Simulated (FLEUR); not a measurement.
## BaO under changes of volume

One of the cells (20.797 Å³/atom); the others are scaled copies at fixed shape and fractional positions:

```
Ba O
1.0
     0.00000    2.75000    2.75000
     2.75000    0.00000    2.75000
     2.75000    2.75000    0.00000
Ba O
1 1
Direct
  0.00000 0.00000 0.00000
  0.50000 0.50000 0.50000
```

```yaml
Program: FLEUR MaX-R8.1 (later development tree)
Functional: PBE
Potentials_or_basis: all-electron
Basis: FLAPW
Kmax: 4.1 1/bohr
k_mesh: 8 × 8 × 8
Occupations: fermi-dirac, width 0.05 eV
Spin: no spin polarisation
```

```tsv
volume (Å³/atom)	energy over the lowest point (meV/atom)	gap on the mesh (eV)
19.549	53.14	1.73
19.965	32.86	1.81
20.381	17.94	1.89
20.797	7.79	1.97
21.213	1.99	2.04
21.629	0.00	2.10
22.045	?	?
```

What does the run at 22.045 Å³/atom give?

Energy over the lowest point 1.48 meV/atom; gap on the mesh 2.15 eV.

Worked out: A Birch-Murnaghan fit of order 3 (a polynomial in V^(-2/3)) to the other rows has its minimum at 21.65 Å³/atom, just outside them, with B0 = V·E''(V) = 69 GPa and B' = 4.6. It gives 1.49 meV/atom at 22.045 Å³/atom, against the run's 1.48. A straight line through the other rows of the gap, of slope 3.7 eV per unit of ln V (its deformation potential), extrapolates to 2.18 eV, against the run's 2.15.

Energies are extrapolated to zero smearing.

Caveats: spin-orbit coupling is left out, which moves the levels of the heavy elements.

A mesh can miss the band edges.

Time and hardware: 7 timed runs behind this (PBE equation of state; inputs of 2 atoms) needed 26 to 30 s of wall time each (median 28 s), on one thread of Arm Neoverse V2. Launch command: `inpgen -f crystal.txt -profile fastHighL; fleur_MPI`. The hosts were shared with other jobs, which can slow a run.
